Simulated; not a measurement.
# Fe on a Ta site in TaN

A defect calculation: Fe on a Ta site in TaN, supercell of 16 sites.

Computed with an electronic-structure code (DFT PBE, scalar-relativistic, plane waves, PAW, unless a step's input says otherwise).

3 further runs of the same task are left out: 3 set aside as unsound or not needed.

## 1. The structure to begin with

Symmetry: Fm-3m, No. 225, cubic system. Conventional cell: a = 4.417 Å, b = 4.417 Å, c = 4.417 Å, α = 90.00°, β = 90.00°, γ = 90.00°. Around Ta (site symmetry m-3m) lie 6 N at 2.21 Å. N (site symmetry m-3m) is surrounded by 6 Ta at 2.21 Å.

As a file:

```
Ta N
1.0
     0.00000    2.20863    2.20863
     2.20863    0.00000    2.20863
     2.20863    2.20863    0.00000
Ta N
1 1
Direct
  0.50000 0.50000 0.50000
  0.00000 0.00000 0.00000
```

It is the result of an earlier relaxation at this level (volume 10.77 Å³/atom; gap on the mesh: none (metal)).

## 2. Host supercell without the defect

File input.yaml:

```yaml
crystal:
  lattice:
    - [0.0, 4.4172695491, -4.4172695491]
    - [4.4172695491, 4.4172695491, 0.0]
    - [4.4172695491, 0.0, -4.4172695491]
  atoms:
    - { symbol: Ta, position: [0.25, 0.75, 0.25] }
    - { symbol: Ta, position: [0.25, 0.25, 0.25] }
    - { symbol: Ta, position: [0.75, 0.75, 0.25] }
    - { symbol: Ta, position: [0.75, 0.25, 0.25] }
    - { symbol: Ta, position: [0.25, 0.75, 0.75] }
    - { symbol: Ta, position: [0.25, 0.25, 0.75] }
    - { symbol: Ta, position: [0.75, 0.75, 0.75] }
    - { symbol: Ta, position: [0.75, 0.25, 0.75] }
    - { symbol: "N", position: [0.0, 0.0, 0.5] }
    - { symbol: "N", position: [0.0, 0.5, 0.5] }
    - { symbol: "N", position: [0.5, 0.0, 0.5] }
    - { symbol: "N", position: [0.5, 0.5, 0.5] }
    - { symbol: "N", position: [0.0, 0.0, 1.0] }
    - { symbol: "N", position: [0.0, 0.5, 1.0] }
    - { symbol: "N", position: [0.5, 0.0, 1.0] }
    - { symbol: "N", position: [0.5, 0.5, 1.0] }
basis:
  ecutwfc: 420
  xc_grid: 2
kpoints:
  mp_grid: { grid: [1, 1, 1], shift: [0.0, 0.0, 0.0] }
hamiltonian:
  xc: pbe
scf:
  occupations: { method: gaussian, width: 0.1 }
output:
  forces: true
  stress: true
  eigenvalues: true
```

Run with:

```bash
dft run input.yaml --threads 4 --pin off --max-ram 10240MiB --backend cpu --events-out ev --progress --plain --runs-dir out
```

The log of the run (excerpt; [...] marks lines left out):

```text
Warning: RAYON_NUM_THREADS=4 ignored (pool sized by the plan → 4); use --threads N
[...]
Pseudopotentials: kind: paw
Pseudopotential: Ta, paw, valence charge 13, recommended cutoff 420 eV (normal), Ta.paw
Pseudopotential: N, paw, valence charge 5, recommended cutoff 420 eV (normal), N.paw
Functional definition: PBE
[...]
Crystal: 16 atoms, lattice volume = 172.382 Å³
Basis set: ecut = 420 eV, 3383 PW (Γ), exchange–correlation on 90×90×90 points (8 copies of the dense FFT grid, shifted against one another)
Bands: 88, of which v1, the nominal top of the filled ones, is band 72 counted from 1 (71 counted from 0)
Symmetry: 384 space group operations
Space group: Fm-3m (ITA 225), of the structure as read, at distance tolerance 5.6e-5 Å
k-points: 1
[...]
SCF iter   1: F=—  HF=-82543.172830 eV  |F-HF|=—  |Δ(HF+E_count)|=         —  Δρ=3.46e-2  dr2=1.78e0  ethr=1.77e-3  ⟨swp⟩=5.0  Hψ=313  notcnv=0
[...]
SCF iter   7: F=-82542.741546 eV  HF=-82542.741546 eV  |F-HF|=1.46e-11  |Δ(HF+E_count)|=   3.49e-8  Δρ=1.06e-6  dr2=8.77e-10  ethr=3.93e-11  ⟨swp⟩=2.0  Hψ=282  notcnv=0
[...]
SCF converged after 7 iterations
Free energy (F): -82542.741546 eV
[...]
E sigma→0 (E₀):  -82542.741546 eV
Fermi energy:    22.234433 eV
[...]
--- Forces (eV/Å), atoms counted from 1 ---
  atom   1  Ta     0.00000000     0.00000000    -0.00000000
  atom   2  Ta     0.00000000     0.00000000    -0.00000000
  atom   3  Ta     0.00000000     0.00000000    -0.00000000
  atom   4  Ta     0.00000000     0.00000000    -0.00000000
  atom   5  Ta     0.00000000     0.00000000     0.00000000
  atom   6  Ta    -0.00000000     0.00000000    -0.00000000
  atom   7  Ta     0.00000000     0.00000000     0.00000000
  atom   8  Ta     0.00000000     0.00000000    -0.00000000
[...]
--- Stress (GPa, compression-positive) ---
       -0.104490       0.000000       0.000000
        0.000000      -0.104490       0.000000
       -0.000000      -0.000000      -0.104490
  P = ⅓ Tr σ = -0.1045 GPa (-1.045 kbar)
--- Band table (eV) ---
[...]
```

Wall time 0.62 s (4 threads of Arm Neoverse V2, shared host); peak memory 0.36 GiB.

The supercell's rows, in vectors of the relaxed cell: 0 -2 2; 0 0 2; -2 0 2.

## 3. The defect cell

The atom at (0.250, 0.750, 0.250) of the supercell is replaced. The other atoms start on their ideal sites. Its neighbours are 6 N at 2.21 Å.

## 4. Relaxing the defect

input.yaml: that of step 2 with these lines changed.

```diff
@@ -6,3 +6,3 @@
   atoms:
-    - { symbol: Ta, position: [0.25, 0.75, 0.25] }
+    - { symbol: Fe, position: [0.25, 0.75, 0.25], spin: 4.0 }
     - { symbol: Ta, position: [0.25, 0.25, 0.25] }
@@ -33,3 +33,10 @@
   forces: true
-  stress: true
+  stress: false
   eigenvalues: true
+  populations: true
+magnetization:
+  spin_polarized: true
+relax:
+  adjacent_minimum: "off"
+  f_tol: 0.025
+  max_steps: 45
```

Run with:

```bash
dft run input.yaml --threads 4 --pin off --max-ram 10240MiB --backend cpu --events-out ev --progress --plain --runs-dir out
```

The log of the run (excerpt; [...] marks lines left out):

```text
Warning: RAYON_NUM_THREADS=4 ignored (pool sized by the plan → 4); use --threads N
[...]
[... 1 set-up line as earlier in the session ...]
Pseudopotential: Fe, paw, valence charge 16, recommended cutoff 420 eV (normal), Fe.paw
[... 3 set-up lines as earlier in the session ...]
[...]
Crystal: 16 atoms, lattice volume = 172.382 Å³
Basis set: ecut = 420 eV, 3383 PW (Γ), exchange–correlation on 90×90×90 points (8 copies of the dense FFT grid, shifted against one another)
Bands: 92, of which v1, the nominal top of the filled ones, is band 74 counted from 1 (73 counted from 0)
Symmetry: 48 space group operations
[... 1 set-up line as earlier in the session ...]
[...]
spin=Collinear: Resta preconditioning applied to the charge; magnetization (m = ρ↑ − ρ↓) channel mixes plain (no charge-response kernel on spin).
[...]
relax step   1: F+E_penalty+E_count = -77090.24341126 eV  Δ(F+E_penalty+E_count) = +0.000e0 eV  max|allowed force component| = 5.959e-1 eV/Å  Δτ_max = 0.0000 Å  (12 SCF iters, dr2 threshold 1.56e-5 eV, accepted)
[...]
relax step   2: F+E_penalty+E_count = -77090.31389239 eV  Δ(F+E_penalty+E_count) = -7.048e-2 eV  max|allowed force component| = 2.314e-1 eV/Å  Δτ_max = 0.0285 Å  (7 SCF iters, dr2 threshold 2.22e-5 eV, accepted)
[...]
spin=Collinear: Resta preconditioning applied to the charge; magnetization (m = ρ↑ − ρ↓) channel mixes plain (no charge-response kernel on spin).
[...]
SCF iter   7: F=—  HF=-77090.326613 eV  |F-HF|=—  |Δ(HF+E_count)|=   1.25e-5  Δρ=1.96e-5 (↑9.48e-6 ↓1.96e-5)  dr2=1.29e-6  dr2_m=2.04e-7  M=3.000 μB ∫|m|=4.421 μB  β_m=0.94  ethr=6.30e-9  ⟨swp⟩=2.0  Hψ=331  notcnv=0  defer=4
```

## 5. The log goes on: Fe on a Ta site (b), charge +0, atoms relaxed at the host's cell

Output, continued:

```text
SCF iter   8: F=-77090.326613 eV  HF=-77090.326613 eV  |F-HF|=7.56e-8  |Δ(HF+E_count)|=   6.11e-8  Δρ=5.88e-6 (↑3.91e-6 ↓5.88e-6)  dr2=1.08e-7  dr2_m=7.75e-9  M=3.000 μB ∫|m|=4.421 μB  ethr=8.76e-10  ⟨swp⟩=7.0  Hψ=733  notcnv=0
SCF 3 converged in 8 iterations: F = -77090.326613 eV  dr2 = 1.08e-7
relax step   3: F+E_penalty+E_count = -77090.32661323 eV  Δ(F+E_penalty+E_count) = -1.272e-2 eV  max|allowed force component| = 4.894e-3 eV/Å  Δτ_max = 0.0181 Å  (8 SCF iters, dr2 threshold 3.35e-6 eV, accepted)
iter 1 solved again at ethr=8.44e-11 eV; its pass at ethr=3.10e-3 eV (dr2=1.24e-7 eV) is discarded
SCF iter   1: F=—  HF=-77090.326613 eV  |F-HF|=—  |Δ(HF+E_count)|=         —  Δρ=4.53e-6 (↑3.96e-6 ↓4.53e-6)  dr2=1.24e-7  dr2_m=6.50e-10  M=3.000 μB ∫|m|=4.421 μB  β_m=0.65  ethr=8.44e-11  ⟨swp⟩=1.0  Hψ=440  notcnv=0
preconditioner: auto → Resta (q_TF=auto, 2.657 Å⁻¹)  ε∞=8.8  [insulator: Δε(μ)=0.857 eV  Ē_g=9.230 eV  σ=0.100 eV  W_gap=1.00  n_scr=58 (ndim 8)  ℏωp=25.8 eV  f_vac=0.000  D(μ)=0.00/eV (n_scr^D=0)  ε∞_Penn≈8.8]
spin=Collinear: Resta preconditioning applied to the charge; magnetization (m = ρ↑ − ρ↓) channel mixes plain (no charge-response kernel on spin).
SCF iter   2: F=—  HF=-77090.326613 eV  |F-HF|=—  |Δ(HF+E_count)|=   3.52e-8  Δρ=1.83e-6 (↑1.83e-6 ↓1.66e-6)  dr2=1.95e-8  dr2_m=2.58e-10  M=3.000 μB ∫|m|=4.421 μB  β_m=0.48  ethr=8.44e-11  ⟨swp⟩=2.0  Hψ=267  notcnv=0
SCF iter   3: F=—  HF=-77090.326613 eV  |F-HF|=—  |Δ(HF+E_count)|=   5.20e-9  Δρ=1.28e-6 (↑8.96e-7 ↓1.28e-6)  dr2=6.47e-9  dr2_m=6.15e-10  M=3.000 μB ∫|m|=4.421 μB  β_m=0.68  ethr=1.33e-11  ⟨swp⟩=2.0  Hψ=315  notcnv=0
SCF iter   4: F=—  HF=-77090.326613 eV  |F-HF|=—  |Δ(HF+E_count)|=   6.64e-9  Δρ=1.51e-6 (↑3.30e-7 ↓1.51e-6)  dr2=3.88e-9  dr2_m=9.72e-10  M=3.000 μB ∫|m|=4.421 μB  β_m=0.84  ethr=4.40e-12  ⟨swp⟩=2.5  Hψ=275  notcnv=0
SCF iter   5: F=-77090.326613 eV  HF=-77090.326613 eV  |F-HF|=6.27e-8  |Δ(HF+E_count)|=   1.22e-8  Δρ=5.24e-6 (↑5.20e-7 ↓5.24e-6)  dr2=7.00e-8  dr2_m=1.21e-8  M=3.000 μB ∫|m|=4.421 μB  ethr=2.64e-12  ⟨swp⟩=1.0  Hψ=523  notcnv=0
SCF 4 converged in 5 iterations: F = -77090.326613 eV  dr2 = 7.00e-8
relax step   4: F+E_penalty+E_count = -77090.32661322 eV  Δ(F+E_penalty+E_count) = +5.020e-9 eV  max|allowed force component| = 4.928e-3 eV/Å  Δτ_max = 0.0000 Å  (5 SCF iters, accepted)
SCF converged after 5 iterations
Magnetization: 3.0000 μB (75.0000 up, 72.0000 down)
Absolute magnetization: 4.4442 μB (∫|ρ↑−ρ↓|, with the PAW one-centre terms)
Spin contamination: 0.5909 ħ² per cell (⟨S²⟩ above its minimum at these occupations)
Per-site moments (μB) at R_I (Å): [(3.0243522721036973, 0.8918485140605861), (-0.05106981954354967, 0.9110618445018748), (-0.05106981954354938, 0.911061844501875), (-0.05106981954354966, 0.9110618445018748), (-0.05106981954354938, 0.9110618445018747), (-0.05106981954354983, 0.9110618445018748), (-0.05106981954354949, 0.911061844501875), (0.12876254009848573, 0.9302751749431636), (0.015604451332446012, 0.8918485140605866), (0.015604451332445823, 0.8918485140605861), (-0.004137435198583161, 0.9110618445018748), (0.015604451332445994, 0.8918485140605864), (0.01560445133244622, 0.8918485140605863), (-0.0041374351985832575, 0.9110618445018747), (0.015604451332446121, 0.8918485140605866), (0.015604451332445684, 0.8918485140605861)]
Free energy (F): -77090.326613 eV
Harris-Foulkes:  -77090.326613 eV  (|F-HF|=6.27e-8)
Internal energy: -77090.326613 eV  (E = F + TS)
E sigma→0 (E₀):  -77090.326613 eV
Fermi energy:    20.638804 eV
--- Per-component energies (eV) ---
  E_band       = -596.890071
  E_kinetic    = 3978.883139
  E_local      = -6890.993045  (includes V_loc(G=0)·N_el)
  E_nonlocal   = 683.385144
  E_hartree    = 2541.227969
  E_xc         = -2133.202624
  E_vxc        = -2199.073221  (∫ρ·V_xc dr)
  E_paw        = -61166.819347  (= ΣΔE_a)
  E_vpaw       = -1251.563773  (= ΣTr[D̂ρ^β])
  E_aug_tail   = 0.002346  (compensation charges beyond the density's cutoff)
  E_ewald      = -14102.810195
  E_smearing   = -0.000000  (= −TS)
  E_closure    = -0.000000  (closes the sum)
  Σ components = -77090.326613   (vs F -77090.326613, Δ=0.00e0)
--- Forces (eV/Å), atoms counted from 1 ---
  atom   1  Fe     0.00000000     0.00000000    -0.00000000
  atom   2  Ta    -0.00000000    -0.00000000    -0.00000000
  atom   3  Ta    -0.00000000    -0.00000000    -0.00000000
  atom   4  Ta    -0.00000000     0.00000000     0.00000000
  atom   5  Ta    -0.00000000     0.00000000     0.00000000
  atom   6  Ta    -0.00000000     0.00000000    -0.00000000
  atom   7  Ta    -0.00000000    -0.00000000    -0.00000000
  atom   8  Ta     0.00000000    -0.00000000    -0.00000000
  atom   9  N     -0.00492796     0.00000000     0.00000000
  atom  10  N     -0.00000000     0.00492796    -0.00000000
  atom  11  N     -0.00000000    -0.00000000    -0.00000000
  atom  12  N     -0.00000000    -0.00000000     0.00492796
  atom  13  N     -0.00000000    -0.00000000    -0.00492796
  atom  14  N     -0.00000000     0.00000000    -0.00000000
  atom  15  N     -0.00000000    -0.00492796     0.00000000
  atom  16  N      0.00492796     0.00000000     0.00000000
  max |Σ_I F_I| component: 1.73e-18 eV/Å
--- Band table (eV) ---
  k-point 0 ↑: bands = ["-69.0859", "-49.4042", "-49.3690", "-49.3690", "-49.3690", "-49.3520", "-49.3520", "-48.5140", "-35.1683", "-35.1683", "-35.1683", "-16.5280", "-16.2421", "-16.2421", "-16.2421", "-16.1556", "-16.1556", "-16.1556", "-15.8264", "-15.8264", "-15.8264", "-15.8128", "-15.8128", "-15.7381", "-15.7381", "-15.7381", "-15.6414", "-15.6414", "-15.6414", "-15.0595", "-15.0595", "-15.0595", "2.1946", "3.3206", "3.9603", "3.9603", "4.7076", "5.3666", "5.3666", "5.3666", "10.5421", "10.5421", "10.5421", "10.7730", "13.2388", "13.2388", "13.2388", "13.4928", "13.4928", "13.4928", "14.0774", "14.0774", "14.0774", "14.1030", "14.1030", "15.1559", "15.1559", "15.1559", "16.0878", "16.0878", "16.0878", "16.6539", "16.6539", "16.6539", "17.3359", "17.3359", "17.3359", "17.4639", "17.4639", "17.4639", "18.6820", "18.6820", "19.3632", "19.3632", "19.3632", "21.0675", "21.0675", "21.9009", "22.1252", "22.1252", "22.1252", "22.3296", "22.3296", "22.3296", "22.4500", "22.4500", "22.5632", "22.7895", "23.5601", "23.5601", "23.5601", "23.6417"]
  k-point 0 ↓: bands = ["-65.4382", "-49.4429", "-49.4078", "-49.4078", "-49.4078", "-49.3907", "-49.3907", "-48.4233", "-31.6074", "-31.6074", "-31.6074", "-16.6069", "-16.3063", "-16.3063", "-16.3063", "-16.1895", "-16.1895", "-16.1895", "-15.8910", "-15.8910", "-15.8709", "-15.8709", "-15.8709", "-15.7853", "-15.7853", "-15.7853", "-15.6781", "-15.6781", "-15.6781", "-14.9440", "-14.9440", "-14.9440", "2.1928", "3.3254", "3.9817", "3.9817", "4.7044", "5.3956", "5.3956", "5.3956", "10.5543", "10.5543", "10.5543", "10.8712", "13.2504", "13.2504", "13.2504", "13.4657", "13.4657", "13.4657", "14.1008", "14.1008", "14.1008", "14.4815", "14.4815", "15.3961", "15.3961", "15.3961", "16.0995", "16.0995", "16.0995", "16.6829", "16.6829", "16.6829", "17.4827", "17.4827", "17.4827", "18.6233", "18.6233", "18.6233", "20.2101", "20.2101", "21.2479", "21.2479", "21.2479", "21.3895", "21.3895", "22.0302", "22.0865", "22.0865", "22.0865", "22.3221", "22.3221", "22.3221", "22.4256", "22.4556", "22.4556", "22.8226", "23.6083", "23.6083", "23.6083", "23.7358"]
--- Relaxed structure (4 steps of the walk, 4 accepted, 0 SCFs on fresh bases) ---
  F+E_penalty+E_count = -77090.32661322 eV   max|allowed force component| = 4.928e-3 eV/Å
  atoms:
    - { symbol: Fe, position: [0.24999999999999997, 0.7499999999999999, 0.24999999999999997] }
    - { symbol: Ta, position: [0.24999999999999997, 0.24999999999999997, 0.24999999999999997] }
    - { symbol: Ta, position: [0.7499999999999999, 0.7499999999999998, 0.25] }
    - { symbol: Ta, position: [0.7499999999999999, 0.24999999999999994, 0.24999999999999997] }
    - { symbol: Ta, position: [0.25, 0.7499999999999998, 0.7499999999999999] }
    - { symbol: Ta, position: [0.24999999999999997, 0.24999999999999994, 0.7499999999999999] }
    - { symbol: Ta, position: [0.7499999999999999, 0.7499999999999999, 0.7499999999999999] }
    - { symbol: Ta, position: [0.7499999999999999, 0.25, 0.7499999999999999] }
    - { symbol: N, position: [0.0052722355121220255, -0.0052722355121220255, 0.4947277644878779] }
    - { symbol: N, position: [0.005272235512122053, 0.505272235512122, 0.4947277644878779] }
    - { symbol: N, position: [0.49999999999999994, 0.0, 0.49999999999999994] }
    - { symbol: N, position: [0.4947277644878779, 0.505272235512122, 0.4947277644878779] }
    - { symbol: N, position: [0.0052722355121220255, -0.0052722355121220255, 1.005272235512122] }
    - { symbol: N, position: [5.551115123125783e-17, 0.49999999999999994, 0.9999999999999998] }
    - { symbol: N, position: [0.4947277644878779, -0.00527223551212197, 1.005272235512122] }
    - { symbol: N, position: [0.49472776448787786, 0.5052722355121221, 1.005272235512122] }
--- Löwdin populations: 16 sites ---
  site symbol       q [e]    m [muB]
     0     Fe     14.7851     3.1298
     1     Ta     11.8402    -0.0890
     2     Ta     11.8402    -0.0890
     3     Ta     11.8402    -0.0890
     4     Ta     11.8402    -0.0890
     5     Ta     11.8402    -0.0890
     6     Ta     11.8402    -0.0890
     7     Ta     11.9978     0.2385
     8      N      6.0371     0.0268
     9      N      6.0371     0.0268
    10      N      6.0121     0.0085
    11      N      6.0371     0.0268
    12      N      6.0371     0.0268
    13      N      6.0121     0.0085
    14      N      6.0371     0.0268
    15      N      6.0371     0.0268
  spilling = 0.006319 (of n_electrons = 147.000000)
```

It took 4.4 s on 4 threads of Arm Neoverse V2, shared host; peak memory 0.45 GiB.

The steps of the relaxation:

```tsv
step	energy from step 1 (eV/cell)	largest force component (eV/Å)
1	0.0000	0.5959
2	-0.0705	0.2314
3	-0.0832	0.0049
4	-0.0832	0.0049
```

Step 1 is the start. Step 4 solves the same geometry again.

The largest move, 0.05 Å, is shared by several atoms, N16 among them.

Total moment 3.00 μB. The largest moments inside atomic spheres (μB): Fe1 (3.02).

## 6. Putting the energies together

| charge | E(defect cell) - E(host) (eV) | formation energy (eV) | moment over the host's (μB) | largest move (Å) | neighbours |
| --- | --- | --- | --- | --- | --- |
| 0 | 5452.415 | 0.65 | 3.00 | 0.05 | 6 N at 2.16 Å |

Atoms are taken from and returned to the elements' standard states: Ta -9932.250 eV, Fe -4480.485 eV an atom at this level.

## 7. What came out

```
                                                  quantity          value
        formation energy, neutral (Γ alone, not converged)        0.65 eV
                                 moment, neutral (Γ alone)        3.00 μB
nearest atoms after relaxation, one image of each, neutral  6 N at 2.16 Å
```

In words: The zone centre alone is far too coarse a mesh for this cell, so these numbers show that error and are not the defect's properties. The neutral defect changes the cell's moment by 3.00 μB. A cell of 16 sites leaves finite-size errors of tenths of an eV, or more where the defect fills or empties host bands. A distortion of lower symmetry was not tried. These runs have no spin-orbit coupling; with Ta it would split and shift bands.
